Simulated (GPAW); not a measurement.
MgS3:

```
S Mg
1.0
     4.23063    0.00000    0.00000
     0.00000    4.83045    0.00000
     0.00000    0.00000    3.66443
S Mg
3 1
Direct
  0.50000 0.50000 0.65472
  0.00000 0.00000 0.34525
  0.50000 0.00000 0.55686
  0.00000 0.50000 0.10984
```

The cell comes from a database or a generator and needn't be the stable form of this composition.

```yaml
Program: GPAW 26.7.0
Task: relaxation of cell and atoms
Functional: PBEsol
Dispersion: D3(BJ)+ATM
Potentials_or_basis: PAW data sets generated in the run's folder for this functional
Cutoff: 800 eV
Basis: pw
k_mesh: 4 × 4 × 5
Occupations: fermi-dirac, width 0.05 eV
Spin: no spin polarisation
```

At the start: pressure -4.0 GPa; volume 18.72 Å³/atom.

**Question.** How do energy, volume and symmetry change on relaxing?

**Answer.** Over 9 steps the energy falls by 42.3 meV/atom and the volume is 17.50 Å³/atom (-6.5 %); space group Pmm2 (No. 25, to 0.05 Å).

The path:
```
step  energy change (eV)  largest force (eV/Å)  pressure (GPa)  volume (Å³)
   1              0.0000                0.6694           -3.99        74.89
   2             -0.0301                0.5555           -3.73        74.51
   3             -0.1541                0.2947           -0.96        71.19
   4             -0.1573                0.2250           -0.84        71.11
   5             -0.1642                0.0758           -0.12        70.55
   6             -0.1647                0.0765           -0.11        70.50
   7             -0.1692                0.0333            0.01        69.92
   8             -0.1693                0.0293           -0.01        69.95
   9             -0.1694                0.0194           -0.05        69.98
```

Final structure:
```
S Mg
1.0
     4.05017    0.00000    0.00000
     0.00000    4.86808    0.00000
     0.00000    0.00000    3.54941
S Mg
3 1
Direct
  0.50000 0.50000 0.64001
  0.00000 0.00000 0.33621
  0.50000 0.00000 0.57735
  0.00000 0.50000 0.11310
```

Caveat: the k mesh is coarse (spacing up to 0.37 Å⁻¹), so the values aren't converged; the real-space grid changes only in steps as the cell moves; pairwise dispersion overbinds metals, which lowers pressure and volume.

Time and hardware: the GPAW run behind this (4 atoms in its input) took 5.9 min on one thread of Arm Neoverse V1. The host was shared, so the time is rough.
